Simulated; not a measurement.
# Ca (P6_3/mmc): notebook, part 2 of 2

Earlier steps stand in the parts before.

**4. Relaxation of cell and atoms, PBEsol, target pressure 5 GPa, at which the enthalpy is minimised**

input.yaml reads:

```yaml
crystal:
  lattice:
    - [3.98, 0.0, 0.0]
    - [-1.99, 3.4467811071, 0.0]
    - [0.0, 0.0, 6.52]
  atoms:
    - { symbol: Ca, position: [0.6666666667, 0.3333333333, 0.75] }
    - { symbol: Ca, position: [0.3333333333, 0.6666666667, 0.25] }
hamiltonian:
  xc: pbesol
  pseudopotentials: { kind: paw }
kpoints:
  mp_grid: { grid: [8, 8, 4] }
scf:
  occupations: { method: fermi_dirac, width: 0.05 }
output:
  forces: true
  stress: true
  eigenvalues: true
relax:
  f_tol: 0.01
  max_steps: 40
  cell: { stress_tol: 0.05, p_target: 5.0 }
```

Potentials or basis: built-in PAW.

The run is started by

```console
> dft run input.yaml --threads 2 --pin off --max-ram 5632MiB --backend cpu --events-out ev --progress --plain --runs-dir out
```

What it wrote:

```text
Warning: RAYON_NUM_THREADS=2 ignored (pool sized by the plan → 2); use --threads N
Engine: dft, aarch64-unknown-linux-gnu
Pseudopotentials: kind: paw
Pseudopotential: Ca, paw, valence charge 10, recommended cutoff 420 eV (normal), Ca.paw
Functional definition: PBEsol
  exchange = pbesol_x
  correlation = pbesol_c
Crystal: 2 atoms, lattice volume = 89.443 Å³
Basis set: ecut = 420 eV, 1761 PW (Γ), exchange–correlation on 54×54×90 points (8 copies of the dense FFT grid, shifted against one another)
Bands: 14, of which v1, the nominal top of the filled ones, is band 10 counted from 1 (9 counted from 0)
Symmetry: 24 space group operations
Space group: P63/mmc (ITA 194), of the structure as read, at distance tolerance 4.5e-5 Å
k-points: 30 of 256
Non-local potential: Ca, projectors of the file, l = 0: 3, l = 1: 2, l = 2: 2
PAW form: soft (Blöchl's): semilocal exchange-correlation on the pseudo side does not see the compensation charge
PAW frozen core: Ca, regenerated for the run's functional, and the local potential with it (the file was generated under x = pbe(κ = 0.804, μ = 0.2195149727645171), c = pbe(β = 0.06672455060314922))
PAW one-centre angular grid: Ca, 110 points (default); XC on 64 Gauss nodes
Initial density: superposition of atomic densities (neutral atoms: chi_scale 0, normalization atom), corrected by the library's trained network
Initial wavefunctions: pseudopotential atomic-orbital guess
Functional: x = pbesol(κ = 0.804, μ = 0.12345679012345678), c = pbesol(β = 0.046)
SCF iter   1: F=—  HF=-3587.434222 eV  |F-HF|=—  |Δ(HF+E_count)|=         —  Δρ=2.38e-3  dr2=7.20e-3  ethr=1.77e-3  ⟨swp⟩=7.3  Hψ=2815  notcnv=0
[... 62 lines left out ...]
  E_local      = -1552.178132  (includes V_loc(G=0)·N_el)
  E_nonlocal   = 130.220297
  E_hartree    = 514.778228
  E_xc         = -270.501552
  E_vxc        = -339.104136  (∫ρ·V_xc dr)
  E_paw        = -1673.715806  (= ΣΔE_a)
  E_vpaw       = -129.934059  (= ΣTr[D̂ρ^β])
  E_aug_tail   = -0.000012  (compensation charges beyond the density's cutoff)
  E_ewald      = -1291.825572
  E_core_change = 0.237589  (= ΣΔE_core)
  E_smearing   = -0.018626  (= −TS)
  E_closure    = -0.000000  (closes the sum)
  Σ components = -3587.266305   (vs F -3587.266305, Δ=0.00e0)
--- Forces (eV/Å), atoms counted from 1 ---
  atom   1  Ca    -0.00000000     0.00000000     0.00000000
  atom   2  Ca    -0.00000000    -0.00000000     0.00000000
  max |Σ_I F_I| component: 9.25e-18 eV/Å
--- Stress (GPa, compression-positive) ---
        5.008189      -0.000000       0.000000
        0.000000       5.008189       0.000000
        0.000000       0.000000       4.976770
  P = ⅓ Tr σ = 4.9977 GPa (49.977 kbar)
--- Band table (eV; the first three rows and the last of 30) ---
  k-point 0: bands = ["-34.6340", "-34.5958", "-15.8787", "-15.6146", "-15.6146", "-15.5758", "-15.5758", "-15.5658", "2.2476", "5.5070", "6.7118", "9.1998", "9.2938", "9.2938"]
  k-point 1: bands = ["-34.6284", "-34.6014", "-15.8342", "-15.6130", "-15.6089", "-15.6089", "-15.5815", "-15.5815", "2.5655", "4.6570", "7.3260", "8.8966", "9.2366", "9.2366"]
  k-point 2: bands = ["-34.6150", "-34.6150", "-15.7250", "-15.7250", "-15.5952", "-15.5952", "-15.5952", "-15.5952", "3.4471", "3.4471", "8.1695", "8.1695", "9.2916", "9.2916"]
  k-point 29: bands = ["-34.5831", "-34.5831", "-15.8429", "-15.8429", "-15.7512", "-15.7512", "-15.6283", "-15.6283", "6.5537", "6.5537", "7.1496", "7.1496", "7.6301", "7.6301"]
--- Relaxed structure (4 steps of the walk, 4 accepted, 1 SCFs on fresh bases) ---
  F+E_penalty+E_count = -3587.26630489 eV   max|allowed force component| = 9.252e-18 eV/Å   (the final SCF, on the basis selected at the relaxed cell)
  cell:  # Å, volume = 66.7276 Å³
    - [3.594878720755106, 9.14129017510855e-34, 0.0]
    - [-1.797439360377553, 3.1132562956980268, 0.0]
    - [0.0, 0.0, 5.962196161675773]
  atoms:
    - { symbol: Ca, position: [0.6666666666666666, 0.3333333333333333, 0.7499999999999999] }
    - { symbol: Ca, position: [0.3333333333333333, 0.6666666666666666, 0.24999999999999997] }
```

Wall time 4.3 s (2 threads of Arm Neoverse V2, shared host); peak memory 0.33 GiB.

Results:

```yaml
Free_energy: -3587.2663 eV
Relaxed_volume: 33.36 Å³/atom
Relaxed_cell: a = 3.595 Å, b = 3.595 Å, c = 5.962 Å, α = 90.00°, β = 90.00°, γ = 120.00°
Space_group_after_relaxing_to_0.05_Å: P6_3/mmc (No. 194)
Energy_change_on_relaxing_the_enthalpy_is_what_falls: +83.1 meV/atom
Ionic_steps: 5
Pressure_after_relaxing: 5.0 GPa
Band_gap_on_the_k_mesh: none (metal or under the smearing width)
```

The path:
| step | energy change (eV) | largest force (eV/Å) | volume (Å³) |
| --- | --- | --- | --- |
| 1 | 0.0000 | 0.0000 | 89.44 |
| 2 | -0.0224 | 0.0000 | 77.18 |
| 3 | 0.1638 | 0.0000 | 66.80 |
| 4 | 0.1661 | 0.0000 | 66.73 |
| 5 | 0.1662 | 0.0000 | 66.73 |

Final structure:
```
Ca
1.0
     3.59488    0.00000    0.00000
    -1.79744    3.11326    0.00000
     0.00000    0.00000    5.96220
Ca
2
Direct
  0.66667 0.33333 0.75000
  0.33333 0.66667 0.25000
```

Levels at points of the mesh, in eV from the Fermi level:
```tsv
k point	band 7	band 8	band 9	band 10	band 11	band 12	band 13	band 14
(0.00, 0.00, 0.00)	-22.26	-22.25	-4.44	-1.18	0.02	2.51	2.61	2.61
(0.00, 0.00, -0.50)	-22.28	-22.28	-3.24	-3.24	1.48	1.48	2.60	2.60
(0.00, -0.50, 0.00)	-22.32	-22.31	-1.11	-0.58	0.02	0.30	1.61	2.26
(0.00, -0.50, -0.50)	-22.34	-22.34	-0.83	-0.83	0.37	0.37	1.59	1.59
```

Caveat: the volume moved by over 15 %; the plane-wave basis is chosen anew once the cell has moved, so the energies of steps on either side of that aren't comparable; the PAW data sets come from PBE, with cores solved anew for the run's functional, which leaves a small shift of forces and pressure.

**5. Relaxation of cell and atoms, PBEsol, target pressure 10 GPa, at which the enthalpy is minimised**

Edit input.yaml of step 4 so:

```diff
@@ -22,2 +22,2 @@
   max_steps: 40
-  cell: { stress_tol: 0.05, p_target: 5.0 }
+  cell: { stress_tol: 0.05, p_target: 10.0 }
```

The run is started by

```console
> dft run input.yaml --threads 2 --pin off --max-ram 5632MiB --backend cpu --events-out ev --progress --plain --runs-dir out
```

Wall time 5.8 s (2 threads of Arm Neoverse V2, shared host); peak memory 0.33 GiB.

It converged, with:

| Item | Value |
| --- | --- |
| Free energy | -3586.8730 eV |
| Relaxed volume | 29.04 Å³/atom |
| Relaxed cell | a = 3.442 Å, b = 3.442 Å, c = 5.660 Å, α = 90.00°, β = 90.00°, γ = 120.00° |
| Space group after relaxing (to 0.05 Å) | P6_3/mmc (No. 194) |
| Energy change on relaxing (the enthalpy is what falls) | +279.7 meV/atom |
| Ionic steps | 7 |
| Pressure after relaxing | 10.0 GPa |
| Band gap on the k mesh | none (metal or under the smearing width) |

The path:
| step | energy change (eV) | largest force (eV/Å) | volume (Å³) |
| --- | --- | --- | --- |
| 1 | 0.0000 | 0.0000 | 89.44 |
| 2 | -0.0215 | 0.0000 | 77.08 |
| 3 | 0.1839 | 0.0000 | 66.18 |
| 4 | 0.6404 | 0.0000 | 56.85 |
| 5 | 0.5533 | 0.0000 | 58.19 |
| 6 | 0.5593 | 0.0000 | 58.09 |
| 7 | 0.5595 | 0.0000 | 58.09 |

Final structure:
```
Ca
1.0
     3.44248    0.00000    0.00000
    -1.72124    2.98127    0.00000
     0.00000    0.00000    5.66006
Ca
2
Direct
  0.66667 0.33333 0.75000
  0.33333 0.66667 0.25000
```

Levels at points of the mesh, in eV from the Fermi level:
| k point | band 7 | band 8 | band 9 | band 10 | band 11 | band 12 | band 13 | band 14 |
| --- | --- | --- | --- | --- | --- | --- | --- | --- |
| (0.00, 0.00, 0.00) | -21.89 | -21.88 | -4.61 | -1.22 | 0.37 | 2.73 | 2.77 | 2.77 |
| (0.00, 0.00, -0.50) | -21.92 | -21.92 | -3.25 | -3.25 | 1.60 | 1.60 | 2.76 | 2.76 |
| (0.00, -0.50, 0.00) | -21.99 | -21.95 | -1.09 | -0.54 | -0.11 | 0.31 | 1.83 | 2.57 |
| (0.00, -0.50, -0.50) | -22.01 | -22.01 | -0.95 | -0.95 | 0.56 | 0.56 | 1.76 | 1.76 |

Caveat: the volume moved by over 15 %; the plane-wave basis is chosen anew once the cell has moved, so the energies of steps on either side of that aren't comparable; the PAW data sets come from PBE, with cores solved anew for the run's functional, which leaves a small shift of forces and pressure.

**6. Relaxation of cell and atoms, PBEsol, target pressure 20 GPa, at which the enthalpy is minimised**

Edit input.yaml of step 5 so:

```diff
@@ -22,2 +22,2 @@
   max_steps: 40
-  cell: { stress_tol: 0.05, p_target: 10.0 }
+  cell: { stress_tol: 0.05, p_target: 20.0 }
```

Potentials or basis: built-in PAW.

The run is started by

```console
> dft run input.yaml --threads 2 --pin off --max-ram 5632MiB --backend cpu --events-out ev --progress --plain --runs-dir out
```

Run time: 6.6 s. Hardware: 2 threads of Arm Neoverse V2, shared host; peak memory 0.33 GiB.

It converged, with:

| Item | Value |
| --- | --- |
| Free energy | -3585.9445 eV |
| Relaxed volume | 23.93 Å³/atom |
| Relaxed cell | a = 3.213 Å, b = 3.213 Å, c = 5.354 Å, α = 90.00°, β = 90.00°, γ = 120.00° |
| Space group after relaxing (to 0.05 Å) | P6_3/mmc (No. 194) |
| Energy change on relaxing (the enthalpy is what falls) | +744.0 meV/atom |
| Ionic steps | 8 |
| Pressure after relaxing | 20.0 GPa |
| Band gap on the k mesh | none (metal or under the smearing width) |

Step by step:
| step | energy change (eV) | largest force (eV/Å) | volume (Å³) |
| --- | --- | --- | --- |
| 1 | 0.0000 | 0.0000 | 89.44 |
| 2 | -0.0211 | 0.0000 | 77.04 |
| 3 | 0.1911 | 0.0000 | 65.96 |
| 4 | 0.7045 | 0.0000 | 55.94 |
| 5 | 1.5588 | 0.0000 | 47.32 |
| 6 | 1.4815 | 0.0000 | 47.91 |
| 7 | 1.4877 | 0.0000 | 47.86 |
| 8 | 1.4880 | 0.0000 | 47.86 |

Final structure:
```
Ca
1.0
     3.21283    0.00000    0.00000
    -1.60642    2.78239    0.00000
     0.00000    0.00000    5.35417
Ca
2
Direct
  0.66667 0.33333 0.75000
  0.33333 0.66667 0.25000
```

Levels at points of the mesh, in eV from the Fermi level:
```tsv
k point	band 7	band 8	band 9	band 10	band 11	band 12	band 13	band 14
(0.00, 0.00, 0.00)	-21.31	-21.30	-4.67	-1.26	0.98	2.90	3.07	3.07
(0.00, 0.00, -0.50)	-21.36	-21.36	-3.10	-3.10	1.72	1.72	3.07	3.07
(0.00, -0.50, 0.00)	-21.49	-21.43	-0.93	-0.57	-0.32	0.70	2.16	2.97
(0.00, -0.50, -0.50)	-21.52	-21.52	-1.08	-1.08	0.81	0.81	2.28	2.28
```

Caveat: the volume moved by over 15 %; the plane-wave basis is chosen anew once the cell has moved, so the energies of steps on either side of that aren't comparable; the PAW data sets come from PBE, with cores solved anew for the run's functional, which leaves a small shift of forces and pressure.

**7. Relaxation of cell and atoms, PBEsol, target pressure 30 GPa, at which the enthalpy is minimised**

Edit input.yaml of step 6 so:

```diff
@@ -22,2 +22,2 @@
   max_steps: 40
-  cell: { stress_tol: 0.05, p_target: 20.0 }
+  cell: { stress_tol: 0.05, p_target: 30.0 }
```

The run is started by

```console
> dft run input.yaml --threads 2 --pin off --max-ram 5632MiB --backend cpu --events-out ev --progress --plain --runs-dir out
```

It took 8.1 s on 2 threads of Arm Neoverse V2, shared host; peak memory 0.33 GiB.

The run converged. Its results:

```yaml
Free_energy: -3585.0099 eV
Relaxed_volume: 20.89 Å³/atom
Relaxed_cell: a = 3.060 Å, b = 3.060 Å, c = 5.152 Å, α = 90.00°, β = 90.00°, γ = 120.00°
Space_group_after_relaxing_to_0.05_Å: P6_3/mmc (No. 194)
Energy_change_on_relaxing_the_enthalpy_is_what_falls: +1211.3 meV/atom
Ionic_steps: 10
Pressure_after_relaxing: 30.0 GPa
Band_gap_on_the_k_mesh: none (metal or under the smearing width)
```

The path:
```
step  energy change (eV)  largest force (eV/Å)  volume (Å³)
   1              0.0000                0.0000        89.44
   2             -0.0209                0.0000        77.02
   3              0.1941                0.0000        65.88
   4              0.7122                0.0000        55.83
   5              1.6184                0.0000        46.87
   6              2.5809                0.0000        40.95
   7              2.4138                0.0000        41.82
   8              2.4215                0.0000        41.78
   9              2.4223                0.0000        41.78
  10              2.4226                0.0000        41.78
```

Final structure:
```
Ca
1.0
     3.05987    0.00000    0.00000
    -1.52994    2.64993    0.00000
     0.00000    0.00000    5.15228
Ca
2
Direct
  0.66667 0.33333 0.75000
  0.33333 0.66667 0.25000
```

Levels at points of the mesh, in eV from the Fermi level:
| k point | band 7 | band 8 | band 9 | band 10 | band 11 | band 12 | band 13 | band 14 |
| --- | --- | --- | --- | --- | --- | --- | --- | --- |
| (0.00, 0.00, 0.00) | -20.97 | -20.97 | -4.65 | -1.34 | 1.53 | 2.90 | 3.19 | 3.19 |
| (0.00, 0.00, -0.50) | -21.04 | -21.04 | -2.92 | -2.92 | 1.73 | 1.73 | 3.20 | 3.20 |
| (0.00, -0.50, 0.00) | -21.24 | -21.16 | -0.87 | -0.78 | -0.58 | 1.16 | 2.33 | 3.12 |
| (0.00, -0.50, -0.50) | -21.29 | -21.29 | -1.27 | -1.27 | 0.77 | 0.77 | 2.87 | 2.87 |

Caveat: the volume moved by over 15 %; the plane-wave basis is chosen anew once the cell has moved, so the energies of steps on either side of that aren't comparable; the PAW data sets come from PBE, with cores solved anew for the run's functional, which leaves a small shift of forces and pressure.

**8. Summary**

| cell | target pressure (GPa) | gap on the mesh (eV) | pressure (GPa) |
| --- | --- | --- | --- |
| relaxed | 0 | none | 0.0 |
| relaxed to 2 GPa | 2 | none | 2.0 |
| relaxed to 5 GPa | 5 | none | 5.0 |
| relaxed to 10 GPa | 10 | none | 10.0 |
| relaxed to 20 GPa | 20 | none | 20.0 |
| relaxed to 30 GPa | 30 | none | 30.0 |

Alike in all rows: task relaxation of cell and atoms; level PBEsol; potentials or basis built-in PAW; no spin polarisation; k mesh 8 × 8 × 4; cutoff (eV) 420; smearing fermi-dirac 0.05 eV.

Caveats: the plane-wave basis is chosen anew once the cell has moved, so the energies of steps on either side of that aren't comparable; the PAW data sets come from PBE, with cores solved anew for the run's functional, which leaves a small shift of forces and pressure; the volume moved by over 15 % (some runs).

Total energies depend on the potentials used, so only differences within one code and one set of settings carry meaning.
